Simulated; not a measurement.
# WN: the cost of one run

Computed with an electronic-structure code (DFT PBE, scalar-relativistic, plane waves, PAW, unless a step's input says otherwise).

1 further run of the same task is left out (set aside as unsound or not needed).

## (1) Starting point

The structure is cubic, space group Fm-3m (No. 225). The conventional cell has a = 4.130 Å, b = 4.130 Å, c = 4.130 Å, α = 90.00°, β = 90.00°, γ = 90.00°. Around W (site symmetry m-3m) lie 6 N at 2.06 Å. N (site symmetry m-3m) has 6 W at 2.06 Å as nearest neighbours.

Structure file:

```cif
data_structure
_symmetry_space_group_name_H-M 'P 1'
_symmetry_Int_Tables_number 1
_cell_length_a 2.9204
_cell_length_b 2.9204
_cell_length_c 2.9204
_cell_angle_alpha 60.000
_cell_angle_beta 60.000
_cell_angle_gamma 60.000
_cell_volume 17.61
loop_
_atom_site_label
_atom_site_type_symbol
_atom_site_fract_x
_atom_site_fract_y
_atom_site_fract_z
_atom_site_occupancy
W1 W 0.00000 0.00000 0.00000 1
N1 N 0.50000 0.50000 0.50000 1
```

The structure comes from the Crystallography Open Database.

## (2) A distortion that keeps the symmetry

Against the listed cell: strain xx, yy, zz, yz, xz, xy = +3.1, +3.1, +3.1, +0.0, +0.0, +0.0 %.

input.yaml

```yaml
crystal:
  lattice:
    - [0.0, 2.12837485, 2.12837485]
    - [2.12837485, 0.0, 2.12837485]
    - [2.12837485, 2.12837485, 0.0]
  atoms:
    - { symbol: W, position: [0.0, 0.0, 0.0] }
    - { symbol: "N", position: [0.5, 0.5, 0.5] }
basis:
  ecutwfc: 420
kpoints:
  mp_grid: { grid: [18, 18, 18] }
hamiltonian:
  xc: pbe
scf:
  occupations: { method: gaussian, width: 0.1 }
output:
  forces: true
  stress: true
  eigenvalues: true
  populations: true
```

Q: Estimate wall time and peak memory on 1 thread of an Arm CPU, shared host.

About 4.7 s, with a peak of 0.31 GiB.
